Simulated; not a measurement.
The system is HfC.

```
Hf C
1.0
     3.34287    0.00000    0.00000
    -1.67143    2.89501    0.00000
     0.00000    0.00000    5.20271
Hf C
2 2
Direct
  0.33333 0.66667 0.25000
  0.66667 0.33333 0.75000
  0.00000 0.00000 0.50000
  0.00000 0.00000 0.00000
```

The cell comes from a database or a generator and needn't be the stable form of this composition.

Program: an electronic-structure code. Alike in all runs: task band structure; no spin polarisation; cell as given; smearing fermi-dirac 0.05 eV; basis error allowed 0.002 eV/atom.

Question: Order these runs on this cell by their pressure, lowest first.
A. level PBEsol; potentials or basis all-electron LAPW, non-relativistic; k mesh 9 × 9 × 5; cutoff (eV) 275
B. level PBEsol; potentials or basis all-electron LAPW, scalar-relativistic; k mesh 7 × 7 × 4; cutoff (eV) 278
C. level r2SCAN; potentials or basis all-electron LAPW, scalar-relativistic; k mesh 9 × 9 × 5; cutoff (eV) 278
D. level LDA; potentials or basis all-electron LAPW, scalar-relativistic; k mesh 9 × 9 × 5; cutoff (eV) 278

Answer: D (-12.5 GPa), B (-7.3 GPa), C (-2.7 GPa), A (4.4 GPa).

Caveats: the k mesh is thin for a metal, which can move the energy by tens of meV per atom (some runs); relativity is left out, which matters for the heavier elements (some runs).

Not every run made on this cell is shown here.

Wall-clock times with 4 atoms in the input: LDA band structure, 19 s; r2SCAN band structure, 22 s; PBEsol band structure (2 runs), 23 to 24 s each. They ran on 2 threads of Arm Neoverse V1 or Arm Neoverse V2. Each time covers all that its run computed. The hosts were shared with other jobs. The program was a development build.
